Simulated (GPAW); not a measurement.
The system is ScF3.

```
Sc F
1.0
     4.01245    0.00000    0.00000
     0.00000    4.01245    0.00000
     0.00000    0.00000    4.01245
Sc F
1 3
Direct
  0.00000 0.00000 0.00000
  0.00000 0.00000 0.50000
  0.00000 0.50000 0.00000
  0.50000 0.00000 0.00000
```

```yaml
Program: GPAW 26.7.0
Task: relaxation of cell and atoms
Functional: PBE
Potentials_or_basis: GPAW PAW data sets (gpaw-data 1.2.1)
Cutoff: 800 eV
Basis: pw
k_mesh: 7 × 7 × 7
Occupations: fermi-dirac, width 0.05 eV
Spin: no spin polarisation
```

At the start: pressure 2.2 GPa; volume 16.15 Å³/atom.

**Question.** Where does the relaxation end?

**Answer.** Over 3 steps the energy falls by 5.5 meV/atom and the volume is 16.49 Å³/atom (+2.1 %); space group Pm-3m (No. 221, to 0.05 Å).

Step by step:
```csv
step,energy change (eV),largest force (eV/Å),pressure (GPa),volume (Å³)
1,0.0000,0.0000,2.15,64.60
2,-0.0034,0.0000,1.91,64.75
3,-0.0220,0.0000,0.05,65.97
```

Final structure:
```yaml
crystal:
  lattice:
    - [4.04072, 0.00000, 0.00000]
    - [0.00000, 4.04072, 0.00000]
    - [0.00000, 0.00000, 4.04072]
  atoms:
    - { symbol: Sc, position: [0.00000, 0.00000, 0.00000] }
    - { symbol: F, position: [0.00000, 0.00000, 0.50000] }
    - { symbol: F, position: [0.00000, 0.50000, 0.00000] }
    - { symbol: F, position: [0.50000, 0.00000, 0.00000] }
```

Caveat: the real-space grid changes only in steps as the cell moves.

The PBE cell relaxation behind this (4 atoms in its input) took 97 s on one thread of Arm Neoverse V1. The host was shared with other jobs, which can slow a run.
